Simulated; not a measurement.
# CsCaF$_{3}$: stationary points along a deformation path

Theory: DFT PBEsol, scalar-relativistic, plane waves, PAW. The runs took a 420 eV cutoff, a Γ-centred 6×6×6 mesh and Gaussian smearing (0.05 eV). No spin polarisation. Energies are free energies at this smearing, counted from the undisturbed cell; pressure is positive in compression.

Zero of the scan (as given, not relaxed at this level; it stands at -0.9 GPa, and it needn't be the usual structure):

```
CELL_PARAMETERS angstrom
4.52053 0.00000 0.00000
0.00000 4.52053 0.00000
0.00000 0.00000 4.52053
ATOMIC_POSITIONS crystal
Cs 0.00000 0.00000 0.00000
Ca 0.50000 0.50000 0.50000
F 0.00000 0.50000 0.50000
F 0.50000 0.00000 0.50000
F 0.50000 0.50000 0.00000
```

At fixed volume and fractional coordinates, lengths along (0.577, 0.577, 0.577) are scaled against those across it; ρ is that ratio over its starting value. V = 18.476 Å³/atom. Δσ is the stress along the axis less the mean stress across it (compression positive).

| ρ | ΔE (meV/atom) | Δσ (GPa) | space group |
| --- | --- | --- | --- |
| 0.500 | 1155.0 | 61.93 | R-3m |
| 0.600 | 527.4 | 31.46 | R-3m |
| 0.710 | 219.4 | 17.50 | R-3m |
| 0.850 | 47.7 | 7.71 | R-3m |
| 1.000 | 0.0 | 0.00 | Pm-3m |
| 1.200 | 58.6 | -8.38 | R-3m |
| 1.410 | 212.8 | -16.80 | R-3m |
| 2.000 | 1011.1 | -45.62 | R-3m |

**Question.** How does the stress give the slope of the energy, and where is the energy stationary?

**Answer.** Along the path d ln(length) is 2/3 d ln ρ on the axis and −1/3 d ln ρ across it, so dE/d ln ρ = −(2/3) V Δσ: the energy falls with ρ where Δσ is positive. Δσ vanishes or changes sign at ρ = 1.000 (Pm-3m), a minimum at 0.0 meV/atom. Pairs of stationary points between two samples would go unseen, and could change a minimum read from distant neighbours into a maximum. At ρ = 1.000 the cell is cubic, where symmetry alone makes the stress isotropic and the slope zero.

Symmetry holds off the tilts and polar distortions that many cubic perovskites undergo.

Time and hardware: 8 of the runs behind this (PBEsol single point; inputs of 5 atoms) took 2.9 to 7 s of wall time each (median 5 s), on one thread (processor not recorded). The program was a development build.
